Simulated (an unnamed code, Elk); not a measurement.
# Density of states of Nb

```cif
data_structure
_symmetry_space_group_name_H-M 'P 1'
_symmetry_Int_Tables_number 1
_cell_length_a 2.9911
_cell_length_b 2.9911
_cell_length_c 2.9911
_cell_angle_alpha 60.000
_cell_angle_beta 60.000
_cell_angle_gamma 60.000
_cell_volume 18.92
loop_
_atom_site_label
_atom_site_type_symbol
_atom_site_fract_x
_atom_site_fract_y
_atom_site_fract_z
_atom_site_occupancy
Nb1 Nb 0.00000 0.00000 0.00000 1
```

The runs use the primitive cell with vectors (0.000, 2.115, 2.115), (2.115, 0.000, 2.115), (2.115, 2.115, 0.000) Å, to which the k mesh refers.

The cell is COD entry 1534903, as deposited and not checked against the literature; nothing was relaxed.

Computed with DFT, PBE, all-electron APW+lo, Dirac cores, scalar-relativistic bands in Elk 11.2.3 with local patches.

Settings: a Γ-centred 12×12×12 k mesh, Fermi–Dirac smearing of 0.0544 eV, R·Kmax = 8 on the mean sphere radius, lmax = 10, no spin polarisation; the unnamed code's LAPW agrees with Elk's plain run of this crystal in finding no gap (where the two part, Elk's levels and gaps are left out).

States per eV and cell, averaged over 0.6 eV, from -6.1 to 6.4 eV, with energies (bin centres) from the Fermi level; empty bins are left out. The partial columns, the largest 3 alone, are parts inside the muffin-tin spheres by angular momentum, or the part between the spheres (interstitial), summed over atoms of an element.

```json
{"E (eV)": "-5.9", "total": "0.03", "Nb d": "0.00", "interstitial": "0.02", "Nb p": "0.00"}
{"E (eV)": "-5.3", "total": "0.08", "Nb d": "0.00", "interstitial": "0.04", "Nb p": "0.00"}
{"E (eV)": "-4.8", "total": "0.13", "Nb d": "0.01", "interstitial": "0.07", "Nb p": "0.01"}
{"E (eV)": "-4.2", "total": "0.25", "Nb d": "0.04", "interstitial": "0.12", "Nb p": "0.02"}
{"E (eV)": "-3.6", "total": "0.90", "Nb d": "0.34", "interstitial": "0.37", "Nb p": "0.04"}
{"E (eV)": "-3.0", "total": "1.41", "Nb d": "0.70", "interstitial": "0.51", "Nb p": "0.06"}
{"E (eV)": "-2.4", "total": "1.27", "Nb d": "0.74", "interstitial": "0.41", "Nb p": "0.06"}
{"E (eV)": "-1.9", "total": "1.11", "Nb d": "0.67", "interstitial": "0.34", "Nb p": "0.07"}
{"E (eV)": "-1.3", "total": "1.06", "Nb d": "0.66", "interstitial": "0.32", "Nb p": "0.07"}
{"E (eV)": "-0.7", "total": "1.34", "Nb d": "0.83", "interstitial": "0.38", "Nb p": "0.10"}
{"E (eV)": "-0.1", "total": "1.61", "Nb d": "0.99", "interstitial": "0.43", "Nb p": "0.14"}
{"E (eV)": "0.5", "total": "1.45", "Nb d": "1.02", "interstitial": "0.32", "Nb p": "0.08"}
{"E (eV)": "1.0", "total": "1.08", "Nb d": "0.78", "interstitial": "0.22", "Nb p": "0.06"}
{"E (eV)": "1.6", "total": "1.02", "Nb d": "0.78", "interstitial": "0.18", "Nb p": "0.04"}
{"E (eV)": "2.2", "total": "1.11", "Nb d": "0.87", "interstitial": "0.17", "Nb p": "0.04"}
{"E (eV)": "2.8", "total": "0.87", "Nb d": "0.72", "interstitial": "0.11", "Nb p": "0.03"}
{"E (eV)": "3.3", "total": "0.87", "Nb d": "0.75", "interstitial": "0.09", "Nb p": "0.02"}
{"E (eV)": "3.9", "total": "1.18", "Nb d": "1.04", "interstitial": "0.10", "Nb p": "0.02"}
{"E (eV)": "4.5", "total": "1.37", "Nb d": "1.24", "interstitial": "0.09", "Nb p": "0.02"}
{"E (eV)": "5.1", "total": "0.59", "Nb d": "0.52", "interstitial": "0.05", "Nb p": "0.02"}
{"E (eV)": "5.7", "total": "0.39", "Nb d": "0.29", "interstitial": "0.05", "Nb p": "0.03"}
{"E (eV)": "6.2", "total": "0.39", "Nb d": "0.26", "interstitial": "0.07", "Nb p": "0.05"}
```

Question: Which of the resolved shells contributes most within 0.3 eV of the Fermi level?

Answer: Nb d, with 64 % of all states there; Nb p follows with 8 %.

Question: Where is the centre of the filled Nb d states between -15 eV and the top of the filled states?

Answer: -1.74 eV from the Fermi level.

Wall times: unnamed code, 9.4 s on one thread of Arm Neoverse V2. The hosts were shared, so the times are rough. The unnamed code was a development build.
